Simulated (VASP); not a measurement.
# Zn2SeS (P-4m2) in VASP: notebook, part 2 of 2

VASP 6.6.1. Earlier steps stand in the parts before.

### 3 Single point, PBE (strained and moved within a subgroup)

File INCAR:

```
SYSTEM = Zn2SeS
  ALGO = Normal
  EDIFF = 1E-6
  ENCUT = 520
  GGA = PE
  ISIF = 2
  ISMEAR = 0
  LASPH = .TRUE.
  LCHARG = .FALSE.
  LREAL = .FALSE.
  LWAVE = .FALSE.
  NBANDS = 26
  NELM = 100
  PREC = Accurate
  SIGMA = 0.02
```

File KPOINTS:

```
k-points
0
G
  8 8 6
  0 0 0
```

File POSCAR:

```
Zn2SeS
1.0
    3.9280907308     -0.0094995676      0.0000000000
   -0.0094995676      3.9280907308      0.0000000000
    0.0000000000      0.0000000000      5.4658447867
Zn Se S
2 1 1
Direct
    0.5000000000      0.0000000000      0.7246486334
    0.0000000000      0.5000000000      0.2753513666
    0.0000000000      0.0000000000      0.5000000000
    0.5000000000      0.5000000000      0.0000000000
```

Potentials or basis: VASP PAW PBE potentials, release 64 (Zn, Se, S).

Launch:

```bash
$ cat potpaw_PBE.64/Zn/POTCAR potpaw_PBE.64/Se/POTCAR potpaw_PBE.64/S/POTCAR > POTCAR
$ mpirun -np 1 vasp_std > vasp.out
```

OUTCAR:

```text
SYSTEM = Zn2SeS
   EDIFF = 1E-6
   ENCUT = 520
   GGA = PE
   ISIF = 2
   ISMEAR = 0
   LASPH = .TRUE.
   LREAL = .FALSE.
   NELM = 100
   PREC = Accurate

 ion  position               nearest neighbor table
   1  0.500  0.000  0.725-   3 2.32   3 2.32   4 2.47   4 2.47
   2  0.000  0.500  0.275-   3 2.32   3 2.32   4 2.47   4 2.47
   3  0.000  0.000  0.500-   1 2.32   2 2.32   2 2.32   1 2.32
   4  0.500  0.500  0.000-   1 2.47   2 2.47   1 2.47   2 2.47

[... 899 lines left out ...]
  Direction    XX          YY          ZZ          XY          YZ          ZX
  --------------------------------------------------------------------------------------
  -------------------------------------------------------------------------------------
  Total        2.5437137      2.5437137      1.6175706      0.0430722      0.0000000      0.0000000
  in kB       48.3237953     48.3237953     30.7295393      0.8182566      0.0000000      0.0000000
  external PRESSURE =      42.4590433 kB  Pullay stress =       0.0000000 kB

 VOLUME and BASIS-vectors are now :
 -----------------------------------------------------------------------------
  energy-cutoff  :      520.00
  volume of cell :       84.34
      direct lattice vectors                 reciprocal lattice vectors
     3.928090731 -0.009499568  0.000000000     0.254578093  0.000615663  0.000000000
    -0.009499568  3.928090731  0.000000000     0.000615663  0.254578093  0.000000000
     0.000000000  0.000000000  5.465844787     0.000000000  0.000000000  0.182954335

 POSITION                                       TOTAL-FORCE (eV/Angst)
 -----------------------------------------------------------------------------------
      1.96405     -0.00475      3.96082         0.000000      0.000000      2.151961
     -0.00475      1.96405      1.50503         0.000000      0.000000     -2.151961
      0.00000      0.00000      2.73292        -0.000000      0.000000      0.000000
      1.95930      1.95930      0.00000        -0.000000      0.000000      0.000000
 -----------------------------------------------------------------------------------
    total drift:                               -0.000000      0.000000      0.000000

  FREE ENERGIE OF THE ION-ELECTRON SYSTEM (eV)
  ---------------------------------------------------
  free  energy   TOTEN  =       -12.3605425453 eV

  energy  without entropy=      -12.3605425453  energy(sigma->0) =      -12.36054255
```

Wall time 6.9 min (1 thread of AMD EPYC, shared host); peak memory 0.27 GiB.

What came out:

| Quantity | Value |
| --- | --- |
| Free energy | -12.3605 eV |
| Pressure | 4.2 GPa |
| Largest force | 2.152 eV/Å |
| Band gap on the k mesh | 1.61 eV, direct |

Forces on the atoms (eV/Å):
```
Zn   0.000  0.000  2.152
Zn   0.000  0.000 -2.152
Se   0.000  0.000  0.000
S    0.000  0.000  0.000
```

Stress tensor (GPa, compression positive):
```
4.83 0.08 0.00
0.08 4.83 0.00
0.00 0.00 3.07
```

Caveat: forces of over 1 eV/Å show positions far from the minimum, so gaps and moduli don't describe the material at rest.

### 4 Single point, PBE (strained and moved within a subgroup)

File INCAR:

```
SYSTEM = Zn2SeS
  PREC = Accurate
  ENCUT = 520
  EDIFF = 1E-7
  ISMEAR = 0
  SIGMA = 0.02
  LREAL = .False.
  LASPH = .True.
  NELM = 60
  ALGO = Fast
  ISIF = 2
  LWAVE = .False.
  LCHARG = .False.
  GGA = PE
  NBANDS = 26
```

File KPOINTS:

```
regular mesh
0
Gamma
  8 8 6
  0 0 0
```

File POSCAR:

```
Zn2SeS
1.0
    3.9773868406     -0.0390928706      0.0000000000
   -0.0390928706      3.9773868406      0.0000000000
    0.0000000000      0.0000000000      5.6062721747
Zn Se S
2 1 1
Direct
    0.5000000000      0.0000000000      0.8270886243
    0.0000000000      0.5000000000      0.1729113757
    0.0000000000      0.0000000000      0.5000000000
    0.5000000000      0.5000000000      0.0000000000
```

Launch:

```bash
$ cat potpaw_PBE.64/Zn/POTCAR potpaw_PBE.64/Se/POTCAR potpaw_PBE.64/S/POTCAR > POTCAR
$ mpirun -np 1 vasp_std > vasp.out
```

Wall time 7.4 min (1 thread of AMD EPYC, shared host); peak memory 0.28 GiB.

It converged, with:

| Quantity | Value |
| --- | --- |
| Free energy | -11.7307 eV |
| Pressure | 1.6 GPa |
| Largest force | 2.943 eV/Å |
| Band gap on the k mesh | 0.19 eV, direct |

Forces on the atoms (eV/Å):
```
Zn   0.000  0.000 -2.943
Zn   0.000  0.000  2.943
Se   0.000  0.000  0.000
S    0.000  0.000  0.000
```

Stress tensor (GPa, compression positive):
```
 4.12  0.30  0.00
 0.30  4.12  0.00
 0.00  0.00 -3.31
```

Levels at points of the mesh, in eV from the valence-band top:
| k point | band 14 | band 15 | band 16 | band 17 | band 18 | band 19 | band 20 | band 21 | band 22 | band 23 |
| --- | --- | --- | --- | --- | --- | --- | --- | --- | --- | --- |
| (0.00, 0.00, 0.00) | -3.60 | -3.60 | -0.60 | -0.04 | 0.00 | 0.19 | 2.02 | 3.04 | 5.53 | 5.54 |
| (0.50, 0.00, 0.00) | -4.19 | -3.03 | -2.57 | -2.50 | -0.18 | 2.35 | 4.01 | 4.82 | 5.43 | 5.56 |
| (0.50, 0.50, 0.00) | -5.52 | -3.74 | -2.05 | -1.97 | -1.69 | 0.65 | 2.89 | 3.06 | 4.26 | 8.55 |
| (0.00, 0.00, 0.50) | -3.44 | -3.43 | -3.01 | -0.41 | -0.39 | 1.99 | 2.26 | 4.66 | 4.68 | 6.78 |
| (0.50, 0.00, 0.50) | -4.86 | -3.02 | -1.27 | -1.27 | -0.07 | 1.49 | 2.28 | 4.74 | 5.29 | 6.16 |
| (0.50, 0.50, 0.50) | -5.47 | -3.89 | -2.84 | -2.59 | -2.50 | 3.62 | 4.67 | 4.72 | 5.94 | 6.23 |

Caveat: forces of over 1 eV/Å show positions far from the minimum, so gaps and moduli don't describe the material at rest. A k mesh can miss the band edges.
